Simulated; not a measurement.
# SrZn2N2: field gradients at two levels of theory

Cell: a computed structure from the Materials Project (it need not be an observed phase), atoms as given.

```
Sr Zn N
1.0
     3.20059   -5.20301    0.00000
     3.20059    5.20301    0.00000
    -0.00232    0.00000    6.32441
Sr Zn N
3 6 6
Direct
  0.32468 0.67532 0.50000
  0.67532 0.32468 0.50000
  0.50000 0.50000 0.00000
  0.69504 0.01988 0.13792
  0.01988 0.69504 0.13792
  0.30496 0.98012 0.86208
  0.98012 0.30496 0.86208
  0.13135 0.13135 0.35073
  0.86865 0.86865 0.64927
  0.36215 0.02737 0.19695
  0.02737 0.36215 0.19695
  0.63785 0.97263 0.80305
  0.97263 0.63785 0.80305
  0.76136 0.76136 0.32172
  0.23864 0.23864 0.67828
```

Sites (sets of like atoms) are named by element and the number of their first atom in this list.

First run. Level of theory: DFT, PBE, plane waves and PAW, scalar-relativistic, 420 eV cutoff, Γ-centred 5×5×5 k-points, Fermi–Dirac smearing 0.02 eV.

```tsv
site	atom	V_zz (10²¹ V/m²)	η
Sr1	1	3.42	0.81
Sr3	3	-7.33	0.83
Zn4	4	2.70	0.90
Zn8	8	6.57	0.72
N10	10	-2.29	0.56
N14	14	-0.90	0.63
```

Second run. The same atoms and settings, except that the functional is r2SCAN and the cutoff is 500 eV.

(1) What does the second run give?

Answers

(1) 

```json
{"site": "Sr1", "atom": "1", "V_zz": "3.72", "η": "0.75", "change of V_zz": "+0.30"}
{"site": "Sr3", "atom": "3", "V_zz": "-7.69", "η": "0.86", "change of V_zz": "-0.36"}
{"site": "Zn4", "atom": "4", "V_zz": "2.85", "η": "0.91", "change of V_zz": "+0.15"}
{"site": "Zn8", "atom": "8", "V_zz": "6.91", "η": "0.72", "change of V_zz": "+0.34"}
{"site": "N10", "atom": "10", "V_zz": "-2.26", "η": "0.54", "change of V_zz": "+0.03"}
{"site": "N14", "atom": "14", "V_zz": "-0.96", "η": "0.62", "change of V_zz": "-0.06"}
```

The largest change of V_zz is on Sr3, from -7.33 to -7.69. In per cent, |V_zz| changes by +5 to +9 on Sr, +5 to +6 on Zn, -1 to +7 on N (all sites that start above 0.5).

Without spin–orbit coupling (the program notes it for Sr) the gradients can shift by some per cent, and by up to a factor of two, as the program warns.
For the first run: With a gap of 0.4 eV on this mesh, small gradients can still move by 0.1 × 10²¹ V/m² or more as the k-mesh gets denser.
For the second run: With these PAW files V_zz is typically within 2 to 3 % of all-electron values, but misses above 10 % occur on Zn. With a gap of 0.8 eV on this mesh, small gradients can still move by 0.1 × 10²¹ V/m² or more as the k-mesh gets denser.

Of two timed runs behind this (inputs of 15 atoms), the shorter took 81 s of wall time and the longer 2.4 min, on one thread of Arm Neoverse V1. Launch command: `dft run input.yaml --threads 1 --pin off --max-ram 3072MiB --backend cpu --events-out ev --progress --plain --runs-dir out`. The hosts were shared, so the times are rough. The program was a development build.
